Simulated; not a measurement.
## Calculated coordination and O-17 quadrupole coupling for SnC₂O₄

Cell: a Materials Project structure (computed, not necessarily an observed phase).

```yaml
crystal:
  lattice:
    - [5.28066, -2.89959, 0.00000]
    - [5.28066, 2.89959, 0.00000]
    - [-4.89955, 0.00000, 6.94711]
  atoms:
    - { symbol: Sn, position: [0.10166, 0.89834, 0.25000] }
    - { symbol: Sn, position: [0.89834, 0.10166, 0.75000] }
    - { symbol: C, position: [0.09635, 0.50618, 0.46836] }
    - { symbol: C, position: [0.49382, 0.90365, 0.03164] }
    - { symbol: C, position: [0.90365, 0.49382, 0.53165] }
    - { symbol: C, position: [0.50618, 0.09635, 0.96835] }
    - { symbol: O, position: [0.87793, 0.26183, 0.46270] }
    - { symbol: O, position: [0.73817, 0.12207, 0.03730] }
    - { symbol: O, position: [0.12207, 0.73817, 0.53730] }
    - { symbol: O, position: [0.26183, 0.87793, 0.96270] }
    - { symbol: O, position: [0.21520, 0.28884, 0.35413] }
    - { symbol: O, position: [0.71116, 0.78480, 0.14587] }
    - { symbol: O, position: [0.78480, 0.71116, 0.64587] }
    - { symbol: O, position: [0.28884, 0.21520, 0.85413] }
```

Sites (sets of like atoms) are named by element and the number of their first atom in this list.

The numbers come from a DFT calculation (PBE, plane waves and PAW, scalar-relativistic, 420 eV cutoff, Γ-centred 6×6×5 k-points, Fermi–Dirac smearing 0.05 eV).

Q(O-17) = -25.58 mb.

Q: Order the O environments from the weakest to the strongest quadrupole coupling.
A. O11: 1 C at 1.26 Å; also 1 Sn at 2.41 Å
B. O7: 1 C at 1.28 Å, 1 Sn at 2.27 Å, angle 119°; also 1 Sn at 2.98 Å

A: B (5.89 MHz, η = 0.97), A (6.97 MHz, η = 0.50).

Like point charges on the first shell alone (each adding as 1/d³) would give the same order.

The largest force is 0.3 eV/Å, so the atoms aren't at the calculated equilibrium and relaxing them would move these values. Without spin–orbit coupling (the program notes it for Sn) the gradients can shift by some per cent, and by up to a factor of two, as the program warns.

Timing: the run behind this (14 atoms in its input) took 50 s of wall time on one thread of Arm Neoverse V2. The command was `dft run input.yaml --threads 1 --pin off --max-ram 2560MiB --backend cpu --events-out ev --progress --plain --runs-dir out`. The host was shared with other jobs. The program was a development build.
